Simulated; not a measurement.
## Trends among crystals of one structure type (P6/mmm)

All 3 crystals share space group P6/mmm (No. 191) and the same kinds of sites, 3 atoms in the primitive cell. They are database entries and needn't be the stable phases. The set is a selection: crystals with a Fermi surface that the mesh didn't resolve were left out. Cells are relaxed by PAW under the functional.

Quantity: Fermi-surface sums. Level: PBEsol, all-electron LAPW, scalar-relativistic.

| crystal | cell (conventional) | fine k mesh | smearing (eV) | N(E_F) (states/eV/atom) | ħω_p (r.m.s. of x, y, z) (eV) | Fermi speed (10⁶ m/s) |
| --- | --- | --- | --- | --- | --- | --- |
| ScB₂ | a = 3.126, c = 3.483 Å | 16×16×12 | 0.05 | 0.32 | 5.8 | 0.60 |
| YB₂ | a = 3.272, c = 3.827 Å | 16×16×12 | 0.10 | ? | ? | ? |
| NbB₂ | a = 3.094, c = 3.293 Å | 16×16×14 | 0.10 | 0.34 | 8.2 | 0.77 |

**Question.** What did the calculation give for YB₂?

**Answer.** N(E_F) = 0.33 states/eV/atom, ħω_p (r.m.s. of x, y, z) = 5.5 eV, Fermi speed = 0.63×10⁶ m/s.

Caveats: these sums move with the mesh, by several per cent and more for small sheets.

Cost: 3 timed runs behind this (PBEsol band structure; inputs of 3 atoms) needed 62 s to 2 min of wall time each, on 2 threads of Arm Neoverse V1 or Intel Xeon at 2.5 GHz (Skylake/Cascade Lake). The hosts were shared, and the program was a development build.
